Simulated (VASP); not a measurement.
Runs of VASP 6.6.1 on LiO. The structure is tetragonal, space group P4/mmm (No. 123). The conventional cell has a = 2.672 Å, b = 2.672 Å, c = 2.132 Å, α = 90.00°, β = 90.00°, γ = 90.00°. Around O (site symmetry 4/mmm) lie 2 O at 2.13 Å and 8 Li at 2.17 Å. Around Li (site symmetry 4/mmm) lie 2 Li at 2.13 Å and 8 O at 2.17 Å. The cell comes from a database or a generator and needn't be the stable form of this composition.

| task | level | potentials or basis | cell | k mesh | cutoff (eV) | smearing | screening parameter | grid for exact exchange (PRECFOCK) | share of exact exchange | exchange at q = 0 | mesh quality | gap on the mesh (eV) | pressure (GPa) |
| --- | --- | --- | --- | --- | --- | --- | --- | --- | --- | --- | --- | --- | --- |
| single point | HSE(alpha, omega) | VASP PAW PBE potentials, release 64 (O, Li_sv) | as given | 5 × 5 × 6 | 520 | fermi-dirac 0.05 eV | 0.4 | Fast | - | - | coarse | none | - |
| single point | PBE | VASP PAW PBE potentials, release 64 (O, Li_sv) | atoms moved at random, drawn with an rms of 0.05 Å | 10 × 10 × 12 | 520 | fermi-dirac 0.05 eV | - | - | - | - | not flagged | none | - |
| single point | PBE0(alpha) | VASP PAW PBE potentials, release 64 (O, Li_sv) | as given | 5 × 5 × 6 | 520 | fermi-dirac 0.05 eV | - | Fast | 0.1 | truncated | coarse | none | - |
| single point | HSE(alpha, omega) | VASP PAW PBE potentials, release 64 (O, Li_sv) | as given | 5 × 5 × 6 | 520 | fermi-dirac 0.05 eV | 0.3 | Fast | - | - | coarse | none | - |
| single point | HSE(alpha, omega) | VASP PAW PBE potentials, release 64 (O, Li_sv) | as given | 5 × 5 × 6 | 520 | fermi-dirac 0.05 eV | 0.2 | Fast | - | - | coarse | none | - |
| single point | PBE | VASP PAW PBE potentials, release 64 (O_GW, Li_GW) | as given | 5 × 5 × 6 | 500 | gaussian 0.02 eV | - | - | - | - | coarse | none | (a) |
| single point | PBE | VASP PAW PBE potentials, release 64 (O_s, Li_sv) | as given | 12 × 12 × 15 | 900 | gaussian 0.05 eV | - | - | - | - | not flagged | none | -1.4 |

Alike in all rows: no spin polarisation.

Task: Estimate the missing entries.

Result: (a) -0.5.

Caveats: some runs use coarse meshes; an odd number of electrons without spin polarisation forces a metal; a magnetic or distorted state may lie lower; the cutoff is under 1.25 times the usual one of these potentials, so pressure, stress and relaxed cells hold a basis-set (Pulay) error (some runs); the PAW data sets were made with another functional, which shifts forces and pressure a little (some runs).

A gap of «none» marks a metal or a gap under the smearing width.

The runs don't all hold the same shells in valence.

Wall-clock times with 2 atoms in the input: PBE0(alpha) single point, 60 s; PBE single point (3 runs), 2.1 to 72 s each; HSE(alpha single point (3 runs), 3.5 to 4.1 min each. They ran on one MPI rank of various AMD EPYC and Intel Xeon processors. Launch command: `mpirun -np 1 vasp_std > vasp.out`. Each time covers all that its run computed. The hosts were shared, so the times are rough.
